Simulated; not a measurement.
Crystal: VS2.

```
V S
1.0
     3.26967    0.00000    0.00000
    -1.63483    2.83161    0.00000
     0.00000    0.00000    5.93307
V S
1 2
Direct
  0.00000 0.00000 0.00000
  0.33333 0.66667 0.23938
  0.66667 0.33333 0.76062
```

The cell is a database's computed one.

- Program: an electronic-structure code
- Task: relaxation of cell and atoms
- Functional: RPBE
- Potentials or basis: built-in PAW
- Cutoff: 420 eV (not typed: the program's choice for these potentials)
- k mesh: 9 × 9 × 5
- Occupations: fermi-dirac, width 0.05 eV
- Spin: collinear spin, ferromagnetic start
- Starting moments: [2.0, 0.0, 0.0] μB

At the start: volume 18.31 Å³/atom.

Task: How do energy, volume and symmetry change on relaxing?

Result: It ends after 18 steps and the volume is 23.81 Å³/atom (+30.0 %); space group P-3m1 (No. 164, to 0.05 Å); moment 0.70 μB per cell.

The path:
```
step  energy change (eV)  largest force (eV/Å)  volume (Å³)
   1              0.0000                0.2491        54.93
   2             -0.0472                0.0131        57.06
   3             -0.0735                0.0466        59.62
   4             -0.0842                0.0418        61.75
   5             -0.0845                0.0100        62.52
   6             -0.0846                0.0003        62.34
   7             -0.0963                0.0024        62.34
   8             -0.1033                0.0331        64.11
   9             -0.1080                0.0406        66.54
  10             -0.1087                0.0115        67.62
  11             -0.1086                0.0004        68.00
  12             -0.1086                0.0009        68.22
  13             -0.1115                0.0020        68.22
  14             -0.1121                0.0064        69.17
  15             -0.1122                0.0214        70.88
  16             -0.1122                0.0060        71.30
  17             -0.1122                0.0007        71.42
  18             -0.1129                0.0004        71.42
```

Final structure:
```yaml
crystal:
  lattice:
    - [3.24063, 0.00000, 0.00000]
    - [-1.62031, 2.80647, 0.00000]
    - [0.00000, 0.00000, 7.85302]
  atoms:
    - { symbol: V, position: [0.00000, 0.00000, 0.00000] }
    - { symbol: S, position: [0.33333, 0.66667, 0.18628] }
    - { symbol: S, position: [0.66667, 0.33333, 0.81372] }
```

Caveat: the volume moved by over 15 %; the plane-wave basis is chosen anew once the cell has moved, so the energies of steps on either side of that aren't comparable; this functional lacks dispersion, which binds the layers, so the pressure and a relaxed spacing across them are unreliable, and here the layers came unbound; the PAW data sets come from PBE, with cores solved anew for the run's functional, which leaves a small shift of forces and pressure.

Cost: the RPBE cell relaxation behind this (3 atoms in its input) took 37 s of wall time on 2 threads of AMD EPYC 9R14 (Zen 4), with a peak memory of 0.53 GiB. Launch command: `dft run input.yaml --threads 2 --pin off --max-ram 5632MiB --backend cpu --events-out ev --progress --plain --runs-dir out`. The host was shared, so the time is rough. The program was a development build.
